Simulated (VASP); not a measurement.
Runs of VASP 6.6.1 on Te2Pd (Merenskyite). The structure is trigonal, space group P-3m1 (No. 164). Conventional cell: a = 4.037 Å, b = 4.037 Å, c = 5.126 Å, α = 90.00°, β = 90.00°, γ = 120.00°. Around Te (site symmetry 3m) lie 3 Pd at 2.66 Å. Pd (site symmetry -3m) is surrounded by 6 Te at 2.66 Å. 

```tsv
task	level	potentials or basis	spin	cell	k mesh	cutoff (eV)	gap on the mesh (eV)	pressure (GPa)	relaxed volume (Å³/atom)	largest force (eV/Å)
band structure	PBEsol	VASP PAW PBE potentials, release 64 (Te, Pd)	off	as given	8 × 8 × 5	520	-	(b)	-	0.72
band structure	LDA	VASP PAW LDA potentials, release 64 (Te, Pd)	off	as given	8 × 8 × 5	520	-	0.5	-	0.59
relaxation of cell and atoms	LDA	VASP PAW LDA potentials, release 64 (Te, Pd)	off	relaxed	8 × 8 × 5	600	none	0.0	23.41	-
relaxation of cell and atoms	PBEsol	VASP PAW PBE potentials, release 64 (Te, Pd)	off	relaxed	8 × 8 × 5	600	none	0.0	(a)	-
```

Alike in all rows: smearing fermi-dirac 0.05 eV.

Problem. Estimate the missing entries.

Solution. (a) 23.90; (b) 2.4.

Caveats: the PAW data sets were made with another functional, which shifts forces and pressure a little (some runs); spin-orbit coupling is left out, which moves the levels of the heavy elements (some runs); the cell's inner coordinates are idealised or old, which leaves forces on the atoms (some runs).

A k mesh can miss the band edges, and the runs leave out spin-orbit coupling on Pd, Te.

A gap of «none» marks a metal or a gap under the smearing width.

Runs at the PBE level aren't shown here.

Wall-clock times with 3 atoms in the input: PBEsol band structure, 62 s; LDA band structure, 88 s; LDA cell relaxation, 3.7 min; PBEsol cell relaxation, 3.9 min. They ran on one MPI rank of AMD EPYC 9R14 (Zen 4). Launch command: `mpirun -np 1 vasp_std > vasp.out`. This isn't a like-for-like benchmark. The hosts were shared with other jobs.
